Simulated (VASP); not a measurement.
# GaP (P6_3mc) in VASP: a series of runs

One crystal, GaP, is run at these levels: PBEsol; tasks: single point, relaxation of cell and atoms.

All numbers are computed with VASP 6.6.1; they aren't measurements. Logs are shortened: lines on timing, memory, paths and dates and some standing lists are left out, and cuts for length are marked.

### 1 The crystal as given

It takes space group P6_3mc (No. 186, hexagonal). The conventional cell has a = 3.833 Å, b = 3.833 Å, c = 6.318 Å, α = 90.00°, β = 90.00°, γ = 120.00°. Ga (site symmetry 3m) has 4 P at 2.35 to 2.36 Å as nearest neighbours. P (site symmetry 3m) has 4 Ga at 2.35 to 2.36 Å as nearest neighbours.

Measurements of this composition are mostly on another form, of space group No. 216.

### 2 Single point, PBEsol

Contents of INCAR:

```
ALGO = Fast
EDIFF = 1E-6
ENCUT = 520
GGA = PS
ISIF = 2
ISMEAR = 0
LASPH = True
LCHARG = False
LREAL = False
LWAVE = False
NBANDS = 26
NELM = 100
PREC = Accurate
SIGMA = 0.02
```

Contents of KPOINTS:

```
k-points
0
Gamma
  9 9 4
```

Contents of POSCAR:

```
GaP
1.0
    3.8328272911      0.0000000000      0.0000000000
   -1.9164136455      3.3193258024      0.0000000000
    0.0000000000      0.0000000000      6.3183073272
Ga P
2 2
Direct
    0.6666666667      0.3333333333      0.5000601198
    0.3333333333      0.6666666667      0.0000601198
    0.6666666667      0.3333333333      0.8739398802
    0.3333333333      0.6666666667      0.3739398802
```

Potentials or basis: VASP PAW PBE potentials, release 64 (Ga_d, P).

On the command line:

```sh
$ cat potpaw_PBE.64/Ga_d/POTCAR potpaw_PBE.64/P/POTCAR > POTCAR
$ mpirun -np 1 vasp_std > vasp.out
```

OUTCAR:

```text
EDIFF = 1E-6
   ENCUT = 520
   GGA = PS
   ISIF = 2
   ISMEAR = 0
   LASPH = True
   LREAL = False
   NELM = 100
   PREC = Accurate

 ion  position               nearest neighbor table
   1  0.667  0.333  0.500-   4 2.35   4 2.35   4 2.35   3 2.36
   2  0.333  0.667  0.000-   3 2.35   3 2.35   3 2.35   4 2.36
   3  0.667  0.333  0.874-   2 2.35   2 2.35   2 2.35   1 2.36
   4  0.333  0.667  0.374-   1 2.35   1 2.35   1 2.35   2 2.36

  LATTYP: Found a hexagonal cell.
 ALAT       =     3.8328272911
 C/A-ratio  =     1.6484717018

  Lattice vectors:

 A1 = (   3.8328272911,   0.0000000000,   0.0000000000)
 A2 = (  -1.9164136455,   3.3193258024,   0.0000000000)
 A3 = (   0.0000000000,   0.0000000000,   6.3183073272)

Analysis of symmetry for initial positions (statically):
=====================================================================
 Subroutine PRICEL returns:
 Original cell was already a primitive cell.

 Routine SETGRP: Setting up the symmetry group for a
 hexagonal supercell.

 Subroutine GETGRP returns: Found 12 space group operations
 (whereof  6 operations were pure point group operations)
 out of a pool of 24 trial point group operations.

The static configuration has the point symmetry C_3v.
 The point group associated with its full space group is C_6v.

Analysis of symmetry for dynamics (positions and initial velocities):
=====================================================================
 Subroutine PRICEL returns:
 Original cell was already a primitive cell.

 Routine SETGRP: Setting up the symmetry group for a
 hexagonal supercell.

 Subroutine GETGRP returns: Found 12 space group operations
 (whereof  6 operations were pure point group operations)
 out of a pool of 24 trial point group operations.

The dynamic configuration has the point symmetry C_3v.
 The point group associated with its full space group is C_6v.

 Subroutine INISYM returns: Found 12 space group operations
 (whereof  6 operations are pure point group operations),
 and found     1 'primitive' translations

----------------------------------------------------------------------------------------

                                     Primitive cell

  volume of cell :      80.3840

  direct lattice vectors                    reciprocal lattice vectors
     3.832827291  0.000000000  0.000000000     0.260904007  0.150632999  0.000000000
    -1.916413646  3.319325802  0.000000000     0.000000000  0.301265998  0.000000000
     0.000000000  0.000000000  6.318307327     0.000000000  0.000000000  0.158270237

  length of vectors
     3.832827291  3.832827291  6.318307327     0.301265998  0.301265998  0.158270237

  position of ions in fractional coordinates (direct lattice)
     0.666666667  0.333333333  0.500060120
     0.333333333  0.666666667  0.000060120
     0.666666667  0.333333333  0.873939880
     0.333333333  0.666666667  0.373939880

  ion indices of the primitive-cell ions
   primitive index   ion index
                 1           1
                 2           2
                 3           3
                 4           4

----------------------------------------------------------------------------------------

 KPOINTS: k-points

Automatic generation of k-mesh.
 Grid dimensions read from file:
 generate k-points for:    9    9    4

 Generating k-lattice:

  Cartesian coordinates                     Fractional coordinates (reciprocal lattice)
     0.028989334  0.016737000  0.000000000     0.111111111  0.000000000  0.000000000
     0.000000000  0.033474000  0.000000000     0.000000000  0.111111111  0.000000000
     0.000000000  0.000000000  0.039567559     0.000000000  0.000000000  0.250000000

  Length of vectors
     0.033474000  0.033474000  0.039567559

  Shift w.r.t. Gamma in fractional coordinates (k-lattice)
     0.000000000  0.000000000  0.000000000

 Subroutine IBZKPT returns following result:
 ===========================================

 Found     36 irreducible k-points:

 Following reciprocal coordinates:
            Coordinates               Weight
  0.000000  0.000000  0.000000      1.000000
  0.111111  0.000000  0.000000      6.000000
  0.222222 -0.000000  0.000000      6.000000
  0.333333  0.000000  0.000000      6.000000
  0.444444 -0.000000  0.000000      6.000000
  0.111111  0.111111  0.000000      6.000000
[... 16 lines left out ...]
  0.333333  0.222222  0.250000     24.000000
  0.333333  0.333333  0.250000      4.000000
 [... further k-points ...]
   k-points           NKPTS =     36   k-points in BZ     NKDIM =     36   number of bands    NBANDS=     26
   number of dos      NEDOS =    301   number of ions     NIONS =      4
   total plane-waves  NPLWV =  43200
   dimension x,y,z NGX =    30 NGY =   30 NGZ =   48
   dimension x,y,z NGXF=    60 NGYF=   60 NGZF=   96
   ions per type =               2   2
   NGX,Y,Z   is equivalent  to a cutoff of  13.01, 13.01, 12.63 a.u.
   NGXF,Y,Z  is equivalent  to a cutoff of  26.02, 26.02, 25.26 a.u.
 SYSTEM =  unknown system
   PREC   = accura    normal or accurate (medium, high low for compatibility)
   ISTART =      0    job   : 0-new  1-cont  2-samecut
   ICHARG =      2    charge: 1-file 2-atom 10-const
   ISPIN  =      1    spin polarized calculation?
   LNONCOLLINEAR =      F non collinear calculations
   LSORBIT =      F    spin-orbit coupling
   LASPH  =      T    aspherical Exc in radial PAW
   ENCUT  =  520.0 eV  38.22 Ry    6.18 a.u.   7.13  7.13 11.75*2*pi/ulx,y,z
   NELM   =    100;   NELMIN=  2; NELMDL= -5     # of ELM steps
   EDIFF  = 0.1E-05   stopping-criterion for ELM
   LREAL  =      F    real-space projection
   EDIFFG = 0.1E-04   stopping-criterion for IOM
   NSW    =      0    number of steps for IOM
   IBRION =     -1    ionic relax: 0-MD 1-quasi-New 2-CG
   NFREE  =      0    steps in history (QN), initial steepest desc. (CG)
   ISIF   =      2    stress and relaxation
   ISYM   =      2    0-nonsym 1-usesym 2-fastsym
   POTIM  = 0.5000    time-step for ionic-motion
   TEBEG  =    0.0;   TEEND  =   0.0 temperature during run
   PSTRESS=    0.0 pullay stress
   NELECT =      36.0000    total number of electrons
   NUPDOWN=      -1.0000    fix difference up-down
   EMIN   =  10.00;   EMAX   =-10.00  energy-range for DOS
   EFERMI =   0.00;   METHOD = LEGACY
   ISMEAR =     0;   SIGMA  =   0.02  broadening in eV -4-tet -1-fermi 0-gaus
   EFERMI_NEDOS =   21; number of points for ismear=-14 and -15
   IALGO  =     68    algorithm
   IMIX   =      4    mixing-type and parameters
     AMIX     =   0.40;   BMIX     =  1.00
     AMIX_MAG =   1.60;   BMIX_MAG =  1.00
  volume/ion in A,a.u.               =      20.10       135.61
  Fermi-wavevector in a.u.,A,eV,Ry     =   1.252523  2.366925 21.345008  1.568814
  Thomas-Fermi vector in A             =   2.386419
   LORBIT       =      0    0 simple, 1 ext, 2 COOP (PROOUT), +10 PAW based schemes
   GGA     = PS    functional components
   LHFCALC =     F    Hartree Fock is set to
   AEXX    =    0.0000 exact exchange contribution
   IVDW    =     0    specifies the selected vdW correction
   LEPSILON=     F    determine dielectric tensor
   LRPA    =     F    only Hartree local field effects (RPA)
 non-spin polarized calculation
 RMM-DIIS sequential band-by-band and
 Gauss-broadening in eV      SIGMA  =   0.02
  energy-cutoff  :      520.00
  volume of cell :       80.38
 maximum number of plane-waves:      2208
 NGX is ok and might be reduce to    30
   NGX = 15   NGY = 15   NGZ = 23

 number of electron      35.9999983 magnetization

 Free energy of the ion-electron system (eV)
  ---------------------------------------------------
  ext. energy  EPLUGINS =         0.00000000
  ---------------------------------------------------
  free energy    TOTEN  =       -19.81333241 eV

  energy without entropy =      -19.81333241  energy(sigma->0) =      -19.81333241

 E-fermi :   4.8801     XC(G=0): -10.0483

 val. band max:        4.7434908431   @ k =   0.0000   0.0000   0.0000
 cond. band min:       6.0366361490   @ k =   0.0000   0.0000   0.0000
 fundamental gap:      1.2931453059
 Fermi energy:         4.8800673533

 k-point     1 :       0.0000    0.0000    0.0000
  band No.  band energies     occupation
      1     -10.0016      2.00000
      2      -9.9161      2.00000
      3      -9.9112      2.00000
      4      -9.9112      2.00000
      5      -9.8965      2.00000
      6      -9.8965      2.00000
[... 18 lines left out ...]
     25      10.2195      0.00000
     26      12.6212      0.00000

 k-point     2 :       0.1111    0.0000    0.0000
  band No.  band energies     occupation
      1     -10.0051      2.00000
      2      -9.9242      2.00000
      3      -9.9118      2.00000
      4      -9.9073      2.00000
      5      -9.8919      2.00000
      6      -9.8914      2.00000
[... 18 lines left out ...]
     25      10.7183      0.00000
     26      11.6836      0.00000

 k-point     3 :       0.2222   -0.0000    0.0000
  band No.  band energies     occupation
      1     -10.0147      2.00000
      2      -9.9529      2.00000
      3      -9.9033      2.00000
      4      -9.8985      2.00000
      5      -9.8792      2.00000
      6      -9.8790      2.00000
[... 18 lines left out ...]
     25      11.4716      0.00000
     26      12.0352      0.00000

 k-point     4 :       0.3333    0.0000    0.0000
  band No.  band energies     occupation
      1     -10.0261      2.00000
      2      -9.9829      2.00000
      3      -9.8947      2.00000
      4      -9.8912      2.00000
      5      -9.8659      2.00000
      6      -9.8645      2.00000
[... 18 lines left out ...]
     25      12.1720      0.00000
     26      13.4384      0.00000
[... 496 lines left out ...]
      1     -10.0185      2.00000
      2      -9.9956      2.00000
      3      -9.8898      2.00000
      4      -9.8847      2.00000
      5      -9.8688      2.00000
      6      -9.8675      2.00000
[... 18 lines left out ...]
     25      11.2494      0.00000
     26      12.6723      0.00000

 k-point    23 :       0.3333    0.2222    0.2500
  band No.  band energies     occupation
      1     -10.0199      2.00000
      2     -10.0072      2.00000
      3      -9.8893      2.00000
      4      -9.8772      2.00000
      5      -9.8669      2.00000
      6      -9.8637      2.00000
[... 18 lines left out ...]
     25      12.4842      0.00000
     26      12.8292      0.00000

 k-point    24 :       0.3333    0.3333    0.2500
  band No.  band energies     occupation
      1     -10.0139      2.00000
      2     -10.0139      2.00000
      3      -9.8906      2.00000
      4      -9.8687      2.00000
      5      -9.8687      2.00000
      6      -9.8657      2.00000
[... 18 lines left out ...]
     25      12.9085      0.00000
     26      13.1559      0.00000

 [... further k-points ...]

------------------------ aborting loop because EDIFF is reached ----------------------------------------

  FORCE on cell =-STRESS in cart. coord.  units (eV):
  Direction    XX          YY          ZZ          XY          YZ          ZX
  --------------------------------------------------------------------------------------
  -------------------------------------------------------------------------------------
  Total       -0.0293483     -0.0293483     -0.0351796     -0.0000000     -0.0000000      0.0000000
  in kB       -0.5849571     -0.5849571     -0.7011840     -0.0000000     -0.0000000      0.0000000
  external PRESSURE =      -0.6236994 kB  Pullay stress =       0.0000000 kB

 VOLUME and BASIS-vectors are now :
 -----------------------------------------------------------------------------
  energy-cutoff  :      520.00
  volume of cell :       80.38
      direct lattice vectors                 reciprocal lattice vectors
     3.832827291  0.000000000  0.000000000     0.260904007  0.150632999  0.000000000
    -1.916413646  3.319325802  0.000000000     0.000000000  0.301265998  0.000000000
     0.000000000  0.000000000  6.318307327     0.000000000  0.000000000  0.158270237

 POSITION                                       TOTAL-FORCE (eV/Angst)
 -----------------------------------------------------------------------------------
      1.91641      1.10644      3.15953         0.000000     -0.000000     -0.001336
     -0.00000      2.21288      0.00038        -0.000000      0.000000     -0.001336
      1.91641      1.10644      5.52182        -0.000000      0.000000      0.001336
     -0.00000      2.21288      2.36267         0.000000      0.000000      0.001336
 -----------------------------------------------------------------------------------
    total drift:                               -0.000000     -0.000000     -0.000366

  FREE ENERGIE OF THE ION-ELECTRON SYSTEM (eV)
  ---------------------------------------------------
  free  energy   TOTEN  =       -19.8133324054 eV

  energy  without entropy=      -19.8133324054  energy(sigma->0) =      -19.81333241
```

Wall time 88 s (1 thread of Intel Xeon Platinum 8488C (Sapphire Rapids), shared host); peak memory 0.22 GiB.

Results:

```yaml
Free_energy: -19.8133 eV
Pressure: -0.1 GPa
Band_gap_on_the_k_mesh: 1.29 eV, direct
```

Levels at points of the mesh, in eV from the valence-band top:
```csv
k point,band 15,band 16,band 17,band 18,band 19,band 20,band 21,band 22
"(0.00, 0.00, 0.00)",-1.27,-0.19,0.00,0.00,1.29,1.82,3.58,3.58
"(0.00, 0.00, 0.50)",-0.72,-0.72,-0.72,-0.72,2.08,2.08,4.35,4.35
```

Caveat: the PAW data sets were made with another functional, which shifts forces and pressure a little; an odd mesh through Γ misses points on the zone boundary, where band edges often lie.

### 3 Relaxation of cell and atoms, PBEsol

This run uses another cell than the first one, of 20.24 Å³/atom, 1.007 times its volume.

Contents of INCAR:

```
SYSTEM = GaP
PREC = Accurate
ENCUT = 600
EDIFF = 1E-6
ISMEAR = 0
SIGMA = 0.02
LREAL = .False.
LASPH = .True.
NELM = 100
ALGO = Normal
ISIF = 3
LWAVE = .False.
LCHARG = .False.
GGA = PS
IBRION = 2
NSW = 100
EDIFFG = -0.005
```

Contents of KPOINTS:

```
regular mesh
0
Gamma
  9 9 4
  0 0 0
```

Contents of POSCAR:

```
GaP
1.0
    3.8417188846      0.0000000000      0.0000000000
   -1.9208594423      3.3270261483      0.0000000000
    0.0000000000      0.0000000000      6.3329327300
Ga P
2 2
Direct
    0.6666666700      0.3333333300      0.5000544900
    0.3333333300      0.6666666700      0.0000544900
    0.6666666700      0.3333333300      0.8739455100
    0.3333333300      0.6666666700      0.3739455100
```

Potentials or basis: VASP PAW PBE potentials, release 64 (Ga_d, P).

On the command line:

```sh
$ cat potpaw_PBE.64/Ga_d/POTCAR potpaw_PBE.64/P/POTCAR > POTCAR
$ mpirun -np 1 vasp_std > vasp.out
```

Wall time 3.1 min (1 thread of Intel Xeon Platinum 8488C (Sapphire Rapids), shared host); peak memory 0.27 GiB.

It converged, with:

```
Free energy                            : -19.8135 eV
Relaxed volume                         : 20.08 Å³/atom
Relaxed cell                           : a = 3.832 Å, b = 3.832 Å, c = 6.317 Å, α = 90.00°, β = 90.00°, γ = 120.00°
Space group after relaxing (to 0.05 Å) : P6_3mc (No. 186)
Energy gained by relaxing              : 0.3 meV/atom
Ionic steps                            : 6
Pressure after relaxing                : 0.0 GPa
Band gap on the k mesh                 : 1.29 eV, direct
```

Step by step:
```
step  energy change (eV)  largest force (eV/Å)  pressure (GPa)  volume (Å³)
   1              0.0000                0.0030           -0.77        80.94
   2             -0.0004                0.0044            0.51        79.81
   3             -0.0013                0.0003           -0.04        80.35
   4             -0.0013                0.0010            0.07        80.31
   5             -0.0013                0.0005           -0.07        80.34
   6             -0.0013                0.0008            0.00        80.33
```

Final structure:
```yaml
crystal:
  lattice:
    - [3.83200, 0.00000, 0.00000]
    - [-1.91600, 3.31861, 0.00000]
    - [0.00000, 0.00000, 6.31654]
  atoms:
    - { symbol: Ga, position: [0.66667, 0.33333, 0.50004] }
    - { symbol: Ga, position: [0.33333, 0.66667, 0.00004] }
    - { symbol: P, position: [0.66667, 0.33333, 0.87396] }
    - { symbol: P, position: [0.33333, 0.66667, 0.37396] }
```

Levels at points of the mesh, in eV from the valence-band top:
| k point | band 14 | band 15 | band 16 | band 17 | band 18 | band 19 | band 20 | band 21 | band 22 |
| --- | --- | --- | --- | --- | --- | --- | --- | --- | --- |
| (0.00, 0.00, 0.00) | -1.27 | -1.27 | -0.19 | 0.00 | 0.00 | 1.29 | 1.83 | 3.58 | 3.58 |
| (0.00, 0.00, 0.50) | -4.08 | -0.72 | -0.72 | -0.72 | -0.72 | 2.08 | 2.08 | 4.36 | 4.36 |

Caveat: the PAW data sets were made with another functional, which shifts forces and pressure a little; an odd mesh through Γ misses points on the zone boundary, where band edges often lie. Expect the measured gap to be larger: semilocal functionals such as PBEsol lack the derivative discontinuity.

### 4 Single point, PBEsol

Contents of INCAR:

```
  PREC = Accurate
  ENCUT = 520
  EDIFF = 1E-7
  ISMEAR = 0
  SIGMA = 0.05
  LREAL = False
  LASPH = True
  NELM = 100
  ALGO = Fast
  ISIF = 2
  LWAVE = False
  LCHARG = False
  GGA = PS
  NBANDS = 26
```

Contents of KPOINTS:

```
regular mesh
0
Gamma
  9 9 4
```

Contents of POSCAR:

```
GaP
1.0
    3.8328272911      0.0000000000      0.0000000000
   -1.9164136455      3.3193258024      0.0000000000
    0.0000000000      0.0000000000      6.3183073272
Ga P
2 2
Direct
    0.6666666667      0.3333333333      0.5000601198
    0.3333333333      0.6666666667      0.0000601198
    0.6666666667      0.3333333333      0.8739398802
    0.3333333333      0.6666666667      0.3739398802
```

On the command line:

```sh
$ cat potpaw_PBE.64/Ga_d/POTCAR potpaw_PBE.64/P/POTCAR > POTCAR
$ mpirun -np 1 vasp_std > vasp.out
```

Run time: 90 s. Hardware: 1 thread of Intel Xeon Platinum 8488C (Sapphire Rapids), shared host; peak memory 0.23 GiB.

Results (log left out):

| Quantity | Value |
| --- | --- |
| Free energy | -19.8133 eV |
| Pressure | 0.0 GPa |
| Band gap on the k mesh | 1.29 eV, direct |

Levels at points of the mesh, in eV from the valence-band top:
```
           k point  band 14  band 15  band 16  band 17  band 18  band 19  band 20  band 21  band 22  band 23
(0.00, 0.00, 0.00)    -1.27    -1.27    -0.19     0.00     0.00     1.29     1.82     3.58     3.58     3.96
(0.00, 0.00, 0.50)    -4.08    -0.72    -0.72    -0.72    -0.72     2.08     2.08     4.35     4.35     4.35
```

Caveat: the PAW data sets were made with another functional, which shifts forces and pressure a little; an odd mesh through Γ misses points on the zone boundary, where band edges often lie.

### 5 The runs side by side

| task | cell | cutoff (eV) | smearing | gap on the mesh (eV) | pressure (GPa) |
| --- | --- | --- | --- | --- | --- |
| single point | P6_3mc, 20.1 Å³/atom | 520 | gaussian 0.02 eV | 1.29 | -0.1 |
| relaxation of cell and atoms | relaxed | 600 | gaussian 0.02 eV | 1.29 | 0.0 |
| single point | P6_3mc, 20.1 Å³/atom | 520 | gaussian 0.05 eV | 1.29 | 0.0 |

Alike in all rows: level PBEsol; potentials or basis VASP PAW PBE potentials, release 64 (Ga_d, P); no spin polarisation; k mesh 9 × 9 × 4.

Caveats: the PAW data sets were made with another functional, which shifts forces and pressure a little; an odd mesh through Γ misses points on the zone boundary, where band edges often lie.

Absolute energies hang on the potentials; compare differences alone.
